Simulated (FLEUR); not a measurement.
# NiO2 (P-3m1) in FLEUR: further runs

Runs on NiO2. Level: r2SCAN. Tasks: band structure, equation of state.

Everything below comes from runs of FLEUR MaX-R8.1 (later development tree). Logs are shortened: lines on timing, memory, paths and dates and some standing lists are left out, and cuts for length are marked.

## 1. The structure

Symmetry: P-3m1, No. 164, trigonal system. The conventional cell has a = 2.799 Å, b = 2.799 Å, c = 4.618 Å, α = 90.00°, β = 90.00°, γ = 120.00°. Ni (site symmetry -3m) is surrounded by 6 O at 1.88 Å. O (site symmetry 3m) has 3 Ni at 1.88 Å as nearest neighbours.

The cell comes from a database or a generator and needn't be the stable form of this composition.

## 2. Band structure, r2SCAN, collinear spin, ferromagnetic start

Contents of inp.xml:

```xml
<?xml version="1.0" encoding="UTF-8" standalone="no"?>
<fleurInput fleurInputVersion="0.39">
   <comment>
      NiO2                                                                                                
   </comment>
   <calculationSetup>
      <cutoffs Kmax="5.27" Gmax="16.3" GmaxXC="16.3" numbands="0"/>
      <scfLoop itmax="80" minDistance="0.0001" maxIterBroyd="30" imix="Anderson" alpha="0.05" precondParam="0.0" spinf="2.0" sdNocoIR="T"/>
      <coreElectrons ctail="F" frcor="F" kcrel="0" coretail_lmax="0"/>
      <xcFunctional name="LibXC" relativisticCorrections="F">
         <LibXCName exchange="mgga_x_r2scan" correlation="mgga_c_r2scan"/>
         <AuxGGA exchange="117" correlation="130"/>
      </xcFunctional>
      <magnetism jspins="2"/>
      <soc l_soc="F" theta="0.0" phi="0.0" spav="F"/>
      <expertModes spex="0" secvar="F"/>
      <geometryOptimization l_f="F" forcealpha="1.0" forcemix="BFGS" epsdisp="0.00001" epsforce="0.00001"/>
      <ldaU l_linMix="F" mixParam="0.05" spinf="1.0"/>
   </calculationSetup>
   <cell>
      <bzIntegration valenceElectrons="30.0" mode="hist" fermiSmearingEnergy="0.00183747">
         <kPointListSelection listName="default-1"/>
         <!-- k-points included here -->
         <xi:include xmlns:xi="http://www.w3.org/2001/XInclude" href="kpts.xml"> </xi:include>
      </bzIntegration>
      <!-- symmetry operations included here -->
[... 34 lines left out ...]
         </electronConfig>
         <energyParameters s="2" p="2" d="3" f="4"/>
         <lo type="SCLO" l="0" n="2" eDeriv="2"/>
         <lo type="SCLO" l="1" n="2" eDeriv="2"/>
         <lo type="SCLO" l="2" n="3" eDeriv="2"/>
      </species>
   </atomSpecies>
   <atomGroups>
      <atomGroup species="Nickel (Ni1.000">
         <relPos label="                   1">.0000000000 .0000000000 1.000/2.000</relPos>
         <force calculate="T" relaxXYZ="TTT"/>
      </atomGroup>
      <atomGroup species="Oxygen (O)">
         <relPos label="                   2">1.000/3.000 -1.000/3.000 .2939610000</relPos>
         <relPos label="                   3">-1.000/3.000 1.000/3.000 -.2939610000</relPos>
         <force calculate="T" relaxXYZ="TTT"/>
      </atomGroup>
   </atomGroups>
   <output dos="F" band="F" slice="F">
      <checks vchk="F" cdinf="F"/>
      <bandDOS minEnergy="-.5*Htr" maxEnergy="0.5*Htr" sigma="0.015" storeEVData="T"/>
      <vacuumDOS vacdos="F" integ="F" star="F" nstars="0" locx1="0.0" locy1="0.0" locx2="0.0" locy2="0.0" nstm="0" tworkf="0.0"/>
      <unfoldingBand unfoldBand="F" supercellX="1" supercellY="1" supercellZ="1"/>
      <plotting iplot="0" polar="F">
         <plot TwoD="T" vec1="  1.0  0.0  0.0" vec2="  0.0  1.0  0.0" vec3="  0.0  0.0  1.0" zero="  0.0  0.0  0.0" file="plot"/>
      </plotting>
      <chargeDensitySlicing numkpt="0" minEigenval="0.0" maxEigenval="0.0" nnne="0" pallst="F"/>
      <specialOutput eonly="F"/>
      <moessbauerParams electricFieldGradient="T" isomerShift="T" coreHyperfine="T" valenceHyperfine="T"/>
      <magneticCircularDichroism mcd="F" energyLo="-10.0" energyUp="0.0"/>
   </output>
  <!-- We include the file relax.xml here to enable relaxations (see documentation) -->
  <xi:include xmlns:xi="http://www.w3.org/2001/XInclude" href="relax.xml"> <xi:fallback/> </xi:include>
</fleurInput>
```

Contents of crystal.txt:

```
NiO2
&input cartesian=F /
2.7987818650  0.0000000000  0.0000000000
-1.3993909325  2.4238161948  0.0000000000
0.0000000000  0.0000000000  4.6182730000
1.8897261246
1.0 1.0 1.0

3
28 0.0000000000  0.0000000000  0.5000000000 : 1.000
8 0.3333333333  0.6666666667  0.2939610000
8 0.6666666667  0.3333333333  0.7060390000

&kpt div1=11 div2=11 div3=6 gamma=T /
```

Contents of inp.xml (bands):

```
<?xml version="1.0" encoding="UTF-8" standalone="no"?>
<fleurInput fleurInputVersion="0.39">
   <comment>
      NiO2                                                                                                
   </comment>
   <calculationSetup>
      <cutoffs Kmax="5.27" Gmax="16.3" GmaxXC="16.3" numbands="0"/>
      <scfLoop itmax="80" minDistance="0.0001" maxIterBroyd="30" imix="Anderson" alpha="0.05" precondParam="0.0" spinf="2.0" sdNocoIR="T"/>
      <coreElectrons ctail="F" frcor="F" kcrel="0" coretail_lmax="0"/>
      <xcFunctional name="LibXC" relativisticCorrections="F">
         <LibXCName exchange="mgga_x_r2scan" correlation="mgga_c_r2scan"/>
         <AuxGGA exchange="117" correlation="130"/>
      </xcFunctional>
      <magnetism jspins="2"/>
      <soc l_soc="F" theta="0.0" phi="0.0" spav="F"/>
      <expertModes spex="0" secvar="F"/>
      <geometryOptimization l_f="F" forcealpha="1.0" forcemix="BFGS" epsdisp="0.00001" epsforce="0.00001"/>
      <ldaU l_linMix="F" mixParam="0.05" spinf="1.0"/>
   </calculationSetup>
   <cell>
      <bzIntegration valenceElectrons="30.0" mode="hist" fermiSmearingEnergy="0.00183747">
         <kPointListSelection listName="path-1"/>
         <!-- k-points included here -->
         <xi:include xmlns:xi="http://www.w3.org/2001/XInclude" href="kpts.xml"> </xi:include>
      </bzIntegration>
      <!-- symmetry operations included here -->
[... 35 lines left out ...]
         <energyParameters s="2" p="2" d="3" f="4"/>
         <lo type="SCLO" l="0" n="2" eDeriv="2"/>
         <lo type="SCLO" l="1" n="2" eDeriv="2"/>
         <lo type="SCLO" l="2" n="3" eDeriv="2"/>
      </species>
   </atomSpecies>
   <atomGroups>
      <atomGroup species="Nickel (Ni1.000">
         <relPos label="                   1">.0000000000 .0000000000 1.000/2.000</relPos>
         <force calculate="T" relaxXYZ="TTT"/>
      </atomGroup>
      <atomGroup species="Oxygen (O)">
         <relPos label="                   2">1.000/3.000 -1.000/3.000 .2939610000</relPos>
         <relPos label="                   3">-1.000/3.000 1.000/3.000 -.2939610000</relPos>
         <force calculate="T" relaxXYZ="TTT"/>
      </atomGroup>
   </atomGroups>
   <output dos="F" band="T" slice="F">
      <checks vchk="F" cdinf="F"/>
      <bandDOS minEnergy="-.5*Htr" maxEnergy="0.5*Htr" sigma="0.015" storeEVData="T"/>
      <vacuumDOS vacdos="F" integ="F" star="F" nstars="0" locx1="0.0" locy1="0.0" locx2="0.0" locy2="0.0" nstm="0" tworkf="0.0"/>
      <unfoldingBand unfoldBand="F" supercellX="1" supercellY="1" supercellZ="1"/>
      <plotting iplot="0" polar="F">
         <plot TwoD="T" vec1="  1.0  0.0  0.0" vec2="  0.0  1.0  0.0" vec3="  0.0  0.0  1.0" zero="  0.0  0.0  0.0" file="plot"/>
      </plotting>
      <chargeDensitySlicing numkpt="0" minEigenval="0.0" maxEigenval="0.0" nnne="0" pallst="F"/>
      <specialOutput eonly="F"/>
      <moessbauerParams electricFieldGradient="T" isomerShift="T" coreHyperfine="T" valenceHyperfine="T"/>
      <magneticCircularDichroism mcd="F" energyLo="-10.0" energyUp="0.0"/>
   </output>
  <!-- We include the file relax.xml here to enable relaxations (see documentation) -->
  <xi:include xmlns:xi="http://www.w3.org/2001/XInclude" href="relax.xml"> <xi:fallback/> </xi:include>
</fleurInput>
```

Potentials or basis: all-electron, FLAPW.

The run is started by

```bash
$ inpgen -f crystal.txt -profile fastHighL
$ # inp.xml edited to the form shown
$ fleur_MPI
$ fleur_MPI   # second run, on inp.xml (bands)
```

Standard output:

```text
Welcome to FLEUR        (www.flapw.de)
      MaX-Release 8.1          (www.max-centre.eu)
 func_ids         498         497         498         497
 MetaGGA potential functional detected - V_tau will be computed
 Auxiliary Potential for radial basis: exchange=         117  correlation=         130
The functional 'Re-regularized SCAN exchange by Furness et al' is an exchange functional, it belongs to the 'MGGA' family and is defined in the reference(s):
[1] J. W. Furness, A. D. Kaplan, J. Ning, J. P. Perdew, and J. Sun.,  J. Phys. Chem. Lett. 11, 8208-8215 (2020)
[2] J. W. Furness, A. D. Kaplan, J. Ning, J. P. Perdew, and J. Sun.,  J. Phys. Chem. Lett. 11, 9248-9248 (2020)
The functional 'Re-regularized SCAN correlation by Furness et al' is a correlation functional, it belongs to the 'MGGA' family and is defined in the reference(s):
[1] J. W. Furness, A. D. Kaplan, J. Ning, J. P. Perdew, and J. Sun.,  J. Phys. Chem. Lett. 11, 8208-8215 (2020)
[2] J. W. Furness, A. D. Kaplan, J. Ning, J. P. Perdew, and J. Sun.,  J. Phys. Chem. Lett. 11, 9248-9248 (2020)
 Using same functional for VXC and EXC

 ========== k-point set info ==========
 Selected k-point list: default-1
 k-point list type: mesh
 11 x 11 x 6
 Number of k points: 84

 ------------Calculation Setup---------------------------
 Number of MPI-tasks      :            1
 Number of PE/node        :            1
 Number of OMP-threads    :            1
 Most efficient MPI parallelization for:
           1           2           3           4           6           7          12          14          21          28          42          84
 Additional eigenvalue parallelization possible
 Number of basis functions:          654
 Approximate size of matrices (H+S) per k-point:         0.006 GB
 --------------------------------------------------------
The functional 'Hammer, Hansen, and Norskov' is an exchange functional, it belongs to the 'GGA' family and is defined in the reference(s):
[1] B. Hammer, L. B. Hansen, and J. K. Nørskov.,  Phys. Rev. B 59, 7413 (1999)
The functional 'Perdew, Burke & Ernzerhof' is a correlation functional, it belongs to the 'GGA' family and is defined in the reference(s):
[1] J. P. Perdew, K. Burke, and M. Ernzerhof.,  Phys. Rev. Lett. 77, 3865 (1996)
[2] J. P. Perdew, K. Burke, and M. Ernzerhof.,  Phys. Rev. Lett. 78, 1396 (1997)
 Using same functional for VXC and EXC
 Using auxiliary GGA potential for the first iteration of MetaGGA calculation.
 Reset of history
 Reset of history
 Iteration:     1   Distance:      53.94103441 me/bohr^3
The functional 'Hammer, Hansen, and Norskov' is an exchange functional, it belongs to the 'GGA' family and is defined in the reference(s):
[1] B. Hammer, L. B. Hansen, and J. K. Nørskov.,  Phys. Rev. B 59, 7413 (1999)
The functional 'Perdew, Burke & Ernzerhof' is a correlation functional, it belongs to the 'GGA' family and is defined in the reference(s):
[1] J. P. Perdew, K. Burke, and M. Ernzerhof.,  Phys. Rev. Lett. 77, 3865 (1996)
[2] J. P. Perdew, K. Burke, and M. Ernzerhof.,  Phys. Rev. Lett. 78, 1396 (1997)
 Using same functional for VXC and EXC
 Iteration:     2   Distance:      44.24554626 me/bohr^3
The functional 'Hammer, Hansen, and Norskov' is an exchange functional, it belongs to the 'GGA' family and is defined in the reference(s):
[1] B. Hammer, L. B. Hansen, and J. K. Nørskov.,  Phys. Rev. B 59, 7413 (1999)
The functional 'Perdew, Burke & Ernzerhof' is a correlation functional, it belongs to the 'GGA' family and is defined in the reference(s):
[1] J. P. Perdew, K. Burke, and M. Ernzerhof.,  Phys. Rev. Lett. 77, 3865 (1996)
[2] J. P. Perdew, K. Burke, and M. Ernzerhof.,  Phys. Rev. Lett. 78, 1396 (1997)
 Using same functional for VXC and EXC
 Iteration:     3   Distance:      38.76311770 me/bohr^3
The functional 'Hammer, Hansen, and Norskov' is an exchange functional, it belongs to the 'GGA' family and is defined in the reference(s):
[1] B. Hammer, L. B. Hansen, and J. K. Nørskov.,  Phys. Rev. B 59, 7413 (1999)
The functional 'Perdew, Burke & Ernzerhof' is a correlation functional, it belongs to the 'GGA' family and is defined in the reference(s):
[1] J. P. Perdew, K. Burke, and M. Ernzerhof.,  Phys. Rev. Lett. 77, 3865 (1996)
[2] J. P. Perdew, K. Burke, and M. Ernzerhof.,  Phys. Rev. Lett. 78, 1396 (1997)
 Using same functional for VXC and EXC
 Iteration:     4   Distance:      25.23121878 me/bohr^3
The functional 'Hammer, Hansen, and Norskov' is an exchange functional, it belongs to the 'GGA' family and is defined in the reference(s):
[1] B. Hammer, L. B. Hansen, and J. K. Nørskov.,  Phys. Rev. B 59, 7413 (1999)
The functional 'Perdew, Burke & Ernzerhof' is a correlation functional, it belongs to the 'GGA' family and is defined in the reference(s):
[1] J. P. Perdew, K. Burke, and M. Ernzerhof.,  Phys. Rev. Lett. 77, 3865 (1996)
[2] J. P. Perdew, K. Burke, and M. Ernzerhof.,  Phys. Rev. Lett. 78, 1396 (1997)
 Using same functional for VXC and EXC
 Iteration:     5   Distance:      10.64538460 me/bohr^3
The functional 'Hammer, Hansen, and Norskov' is an exchange functional, it belongs to the 'GGA' family and is defined in the reference(s):
[... 123 lines left out ...]
 Using same functional for VXC and EXC
 Iteration:    23   Distance:       0.00051417 me/bohr^3
The functional 'Hammer, Hansen, and Norskov' is an exchange functional, it belongs to the 'GGA' family and is defined in the reference(s):
[1] B. Hammer, L. B. Hansen, and J. K. Nørskov.,  Phys. Rev. B 59, 7413 (1999)
The functional 'Perdew, Burke & Ernzerhof' is a correlation functional, it belongs to the 'GGA' family and is defined in the reference(s):
[1] J. P. Perdew, K. Burke, and M. Ernzerhof.,  Phys. Rev. Lett. 77, 3865 (1996)
[2] J. P. Perdew, K. Burke, and M. Ernzerhof.,  Phys. Rev. Lett. 78, 1396 (1997)
 Using same functional for VXC and EXC
 Iteration:    24   Distance:       0.00041210 me/bohr^3
The functional 'Hammer, Hansen, and Norskov' is an exchange functional, it belongs to the 'GGA' family and is defined in the reference(s):
[1] B. Hammer, L. B. Hansen, and J. K. Nørskov.,  Phys. Rev. B 59, 7413 (1999)
The functional 'Perdew, Burke & Ernzerhof' is a correlation functional, it belongs to the 'GGA' family and is defined in the reference(s):
[1] J. P. Perdew, K. Burke, and M. Ernzerhof.,  Phys. Rev. Lett. 77, 3865 (1996)
[2] J. P. Perdew, K. Burke, and M. Ernzerhof.,  Phys. Rev. Lett. 78, 1396 (1997)
 Using same functional for VXC and EXC
 Iteration:    25   Distance:       0.00023977 me/bohr^3
The functional 'Hammer, Hansen, and Norskov' is an exchange functional, it belongs to the 'GGA' family and is defined in the reference(s):
[1] B. Hammer, L. B. Hansen, and J. K. Nørskov.,  Phys. Rev. B 59, 7413 (1999)
The functional 'Perdew, Burke & Ernzerhof' is a correlation functional, it belongs to the 'GGA' family and is defined in the reference(s):
[1] J. P. Perdew, K. Burke, and M. Ernzerhof.,  Phys. Rev. Lett. 77, 3865 (1996)
[2] J. P. Perdew, K. Burke, and M. Ernzerhof.,  Phys. Rev. Lett. 78, 1396 (1997)
 Using same functional for VXC and EXC
 Iteration:    26   Distance:       0.00005437 me/bohr^3

 ********************************************************************
 Run finished successfully
 Stop message:
   all done
 ********************************************************************
```

Wall time 9 min (1 thread of Arm Neoverse V1, shared host); peak memory 0.15 GiB.

Results:

```yaml
Free_energy: -45484.1754 eV
Band_gap_on_the_k_mesh: 1.39 eV, indirect (least direct gap 1.61 eV)
Band_gap_along_the_path: 1.53 eV, indirect (least direct gap 1.84 eV)
Net_moment: 0.00 μB per cell
Valence_electrons_inside_the_program's_atomic_spheres: Ni 15.88; O 4.52 (radii Ni 1.86, O 1.42 bohr)
```

Levels at the corners of the path, in eV from the valence-band top:
Spin up:
```tsv
point	band 12	band 13	band 14	band 15	band 16	band 17	band 18	band 19
Γ	-0.83	-0.83	-0.51	-0.45	2.66	2.66	8.56	12.17
M	-1.95	-1.95	-1.74	-1.07	2.03	2.62	13.62	14.30
K	-2.51	-2.03	-0.81	-0.81	1.82	1.82	14.85	16.11
Γ	-0.83	-0.83	-0.51	-0.45	2.66	2.66	8.56	12.17
A	-1.74	-0.87	-0.87	-0.16	2.70	2.70	10.82	10.86
L	-1.95	-1.77	-1.34	-1.19	2.05	2.54	12.67	13.95
H	-2.78	-2.02	-0.94	-0.94	2.10	2.10	14.51	16.00
A	-1.74	-0.87	-0.87	-0.16	2.70	2.70	10.82	10.86
L	-1.95	-1.77	-1.34	-1.19	2.05	2.54	12.67	13.95
M	-1.95	-1.95	-1.74	-1.07	2.03	2.62	13.62	14.30
K	-2.51	-2.03	-0.81	-0.81	1.82	1.82	14.85	16.11
H	-2.78	-2.02	-0.94	-0.94	2.10	2.10	14.51	16.00
```
Spin down:
```csv
point,band 11,band 12,band 13,band 14,band 15,band 16,band 17,band 18,band 19,band 20
Γ,-2.25,-0.83,-0.83,-0.51,-0.45,2.66,2.66,8.56,12.17,16.00
M,-2.56,-1.95,-1.95,-1.74,-1.07,2.03,2.62,13.62,14.30,15.00
K,-3.30,-2.51,-2.03,-0.81,-0.81,1.82,1.82,14.85,16.11,16.11
Γ,-2.25,-0.83,-0.83,-0.51,-0.45,2.66,2.66,8.56,12.17,16.00
A,-2.26,-1.74,-0.87,-0.87,-0.16,2.70,2.70,10.82,10.86,15.22
L,-2.47,-1.95,-1.77,-1.34,-1.19,2.05,2.54,12.67,13.95,16.09
H,-3.18,-2.78,-2.02,-0.94,-0.94,2.10,2.10,14.51,16.00,17.00
A,-2.26,-1.74,-0.87,-0.87,-0.16,2.70,2.70,10.82,10.86,15.22
L,-2.47,-1.95,-1.77,-1.34,-1.19,2.05,2.54,12.67,13.95,16.09
M,-2.56,-1.95,-1.95,-1.74,-1.07,2.03,2.62,13.62,14.30,15.00
K,-3.30,-2.51,-2.03,-0.81,-0.81,1.82,1.82,14.85,16.11,16.11
H,-3.18,-2.78,-2.02,-0.94,-0.94,2.10,2.10,14.51,16.00,17.00
```

Core levels (eV from the Fermi level):
| atom | levels |
| --- | --- |
| 1 Ni | 1s1/2 -8204.0, 2s1/2 -974.5, 2p1/2 -848.8, 2p3/2 -831.4 |
| 2 O | 1s1/2 -505.4 |
| 3 O | 1s1/2 -505.4 |

Caveat: the meta-GGA is that of a development version, with a GGA for the radial functions and cores and without core tails. r2SCAN opens gaps a little over a GGA but as a rule still falls short of measured ones.

[end of part 1 of 2]
